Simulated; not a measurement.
Runs of the program on CsLuS2. Symmetry: R-3m, No. 166, trigonal system. The conventional cell has a = 3.988 Å, b = 3.988 Å, c = 24.135 Å, α = 90.00°, β = 90.00°, γ = 120.00°. Lu (site symmetry -3m) has 6 S at 2.71 Å as nearest neighbours. Cs (site symmetry -3m) is surrounded by 6 S at 3.47 Å. S (site symmetry 3m) has 3 Lu at 2.71 Å as nearest neighbours. The cell comes from a database or a generator and needn't be the stable form of this composition.

```csv
level,cutoff (eV),points for each segment of the path,gap on the mesh (eV),pressure (GPa),largest force (eV/Å)
LDA,420,14,1.92,-3.4,0.07
PBEsol,420,14,2.03,-1.5,0.05
r2SCAN,500,14,2.53,0.3,0.09
HSE06,420,4,(b),(a),0.17
```

Alike in all rows: task band structure; potentials or basis built-in PAW; no spin polarisation; cell as given; k mesh 5 × 5 × 5; smearing fermi-dirac 0.05 eV.

Question: Estimate the missing entries.

Answer: (a) 0.8; (b) 3.12.

Caveats: the k mesh misses the band edges, so the gap on the mesh is wider than the one along the path; spin-orbit coupling is left out, which moves the levels of the heavy elements; the PAW data sets come from PBE, with cores solved anew for the run's functional, which leaves a small shift of forces and pressure; the thresholds are loose for stress (some runs).

A k mesh can miss the band edges, and the runs leave out spin-orbit coupling on Cs, Lu.

Wall time of the runs with 4 atoms in the input: PBEsol band structure, 7.9 s; LDA band structure, 12 s; r2SCAN band structure, 16 s; HSE06 band structure, 16 min. They ran on 2 threads of Arm Neoverse V1. Each time covers all that its run computed. The hosts were shared, so the times are rough. The program was a development build.
